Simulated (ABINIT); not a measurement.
Crystal: TiS.

```
Ti S
1.0
     3.26717    0.00000    0.00000
    -1.63359    2.82945    0.00000
     0.00000    0.00000    3.21706
Ti S
1 1
Direct
  0.66667 0.33333 0.00000
  0.00000 0.00000 0.50000
```

The cell comes from a database or a generator and needn't be the stable form of this composition.

Program: ABINIT 10.8.3 (patched build). Alike in all runs: task single point; potentials or basis JTH PAW PBE v2.0; no spin polarisation; cell as given; k mesh 9 × 9 × 8; cutoff (eV) 653; smearing fermi-dirac 0.05 eV.

Task: Order these runs on this cell by their pressure, lowest first.
A. level AM05
B. level LDA
C. level PBE
D. level RPBE
E. level BLYP

Result: B (-8.6 GPa), A (-5.8 GPa), C (0.4 GPa), D (3.5 GPa), E (8.4 GPa).

Caveats: the PAW data sets were made with another functional, which shifts forces and pressure a little (some runs).

Run times: 5 timed runs behind this (inputs of 2 atoms) took 29 to 36 s of wall time each (median 34 s), on one thread of Arm Neoverse V1. The hosts were shared, so the times are rough.
